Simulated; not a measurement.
# TiRu (Pm-3m): electronic heat capacity and spin susceptibility from the density of states

Method: DFT PBE, scalar-relativistic, plane waves, PAW.

Plane waves to 420 eV, a k mesh through Γ of 14×14×14 on the computed 2-atom cell and Gaussian smearing (0.10 eV); no spin polarisation.

Relaxed cell: Pm-3m, a = 3.081 Å, b = 3.081 Å, c = 3.081 Å, α = 90.00°, β = 90.00°, γ = 90.00°, 2 atoms in the primitive cell. Whether it is the stable form of this composition wasn't checked.

The density of states at the Fermi level is 0.511 states/eV in the cell of 2 atoms (1 formula unit; both spins, tetrahedra on a 21×21×21 mesh).

Task: What Sommerfeld coefficient and Pauli susceptibility does this give?

Result: Per formula unit N(E_F) = 0.511 states/eV. γ = (π²/3) k_B² N(E_F) N_A = 2.357 mJ/(mol K²) per state/eV, so γ = 1.2 mJ/(mol K²), a mole of formula units. χ_P = μ_B² N(E_F) N_A = 3.23×10⁻⁵ emu/mol per state/eV gives 1.7×10⁻⁵ emu/mol. This is the bare band result: a measured γ of the same phase is as a rule larger by a factor 1 + λ from phonons and spin fluctuations, the spin part of χ is larger by the Stoner factor, and a measured χ also holds orbital and core terms. N(E_F) at one energy is sensitive to the mesh where the density of states has sharp peaks.

The PBE single point behind this (2 atoms in its input) took 17 s of wall time on one thread (processor not recorded). The program was a development build.
